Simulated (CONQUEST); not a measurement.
A run of CONQUEST 1.3:

Contents of Conquest_input:

```
IO.Title TaS2
IO.Coordinates coords.dat
IO.FractionalAtomicCoords T
IO.Iprint 2
IO.Iprint_init 1
General.NumberOfSpecies 2
General.PseudopotentialType hamann
AtomMove.TypeOfRun static
AtomMove.FullStress T
Grid.GridCutoff 120
DM.SolutionMethod diagon
Diag.MPMesh T
Diag.GammaCentred T
Diag.MPMeshX 8
Diag.MPMeshY 5
Diag.MPMeshZ 5
Diag.kT 0.00183747
minE.SCTolerance 1e-6
SC.MaxIters 100
IO.AtomChargeOutput T
%block ChemicalSpeciesLabel
1 180.950 Ta
2 32.070 S
%endblock
```

coords.dat

```
    6.3305825175     0.0000000000     0.0000000000
    0.0000000000    10.9648905611     0.0000000000
    0.0000000000     0.0000000000    11.0737950903
6
  0.0000000000   0.0000000000   0.0000000000 1 T T T
  0.5000000000   0.5000000000   0.0000000000 1 T T T
  0.0000000000   0.3333333330   0.2500000000 2 T T T
  0.5000000000   0.8333333330   0.2500000000 2 T T T
  0.0000000000   0.6666666670   0.7500000000 2 T T T
  0.5000000000   0.1666666670   0.7500000000 2 T T T
```

Potentials or basis: PseudoDojo NC PBE, DZP, grid cutoff 120 Ha.

Launch:

```console
$ Conquest
```

Hardware: 1 thread of Intel(R) Xeon(R) Platinum 8559C (Emerald Rapids) (shared host).

Task: Estimate the wall time of this run.

Result: It took 77 s on 1 thread of Intel(R) Xeon(R) Platinum 8559C (Emerald Rapids) (shared host), peak memory 0.86 GiB. Counts: scf iterations 8, k points 101, basis 90.
